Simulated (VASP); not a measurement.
A run of VASP 6.6.1 is set up as follows.

INCAR

```
SYSTEM = MgO2
ALGO = Normal
EDIFF = 1E-6
EDIFFG = -0.01
ENCUT = 480
GGA = PE
IBRION = 2
ISIF = 3
ISMEAR = -1
LASPH = .True.
LCHARG = .False.
LREAL = .False.
LWAVE = .False.
NELM = 100
NSW = 60
PREC = Accurate
SIGMA = 0.05
```

KPOINTS

```
k-points
0
Gamma
  6 6 6
  0 0 0
```

File POSCAR:

```
MgO2
1.0
    4.8286124700      0.0000000000      0.0000000000
    0.0000000000      4.8286124700      0.0000000000
    0.0000000000      0.0000000000      4.8286124700
Mg O
4 8
Direct
    0.0000000000      0.0000000000      0.0000000000
    0.5000000000      0.0000000000      0.5000000000
    0.5000000000      0.5000000000      0.0000000000
    0.0000000000      0.5000000000      0.5000000000
    0.5894244400      0.9105755600      0.0894244400
    0.9105755600      0.0894244400      0.5894244400
    0.0894244400      0.5894244400      0.9105755600
    0.4105755600      0.4105755600      0.4105755600
    0.5894244400      0.5894244400      0.5894244400
    0.9105755600      0.4105755600      0.0894244400
    0.0894244400      0.9105755600      0.4105755600
    0.4105755600      0.0894244400      0.9105755600
```

Potentials or basis: VASP PAW PBE potentials, release 64 (Mg, O_s).

Launch:

```console
$ cat potpaw_PBE.64/Mg/POTCAR potpaw_PBE.64/O_s/POTCAR > POTCAR
$ mpirun -np 1 vasp_std > vasp.out
```

Task: Predict the band gap on the k mesh.

Result: 3.64 eV, indirect (least direct gap 3.75 eV).

Task: What does it give for the space group after relaxing (to 0.05 Å)?

Result: Pa-3 (No. 205).

Task: Estimate the relaxed cell.

Result: a = 4.890 Å, b = 4.890 Å, c = 4.890 Å, α = 90.00°, β = 90.00°, γ = 90.00°.

Forces in eV/Å, atoms in the order of the input:
```
Mg   0.000  0.000  0.000
Mg   0.000  0.000  0.000
Mg   0.000  0.000  0.000
Mg   0.000  0.000  0.000
O    0.002 -0.002  0.002
O   -0.002  0.002  0.002
O    0.002  0.002 -0.002
O   -0.002 -0.002 -0.002
O    0.002  0.002  0.002
O   -0.002 -0.002  0.002
O    0.002 -0.002 -0.002
O   -0.002  0.002 -0.002
```

A k mesh can miss the band edges. A hybrid or GW would open this gap; PBE tends to underestimate it.

The PBE cell relaxation behind this (12 atoms in its input) took 4.5 min (wall time) on one MPI rank of Intel Xeon Platinum 8488C (Sapphire Rapids). The host was shared with other jobs, which can slow a run.
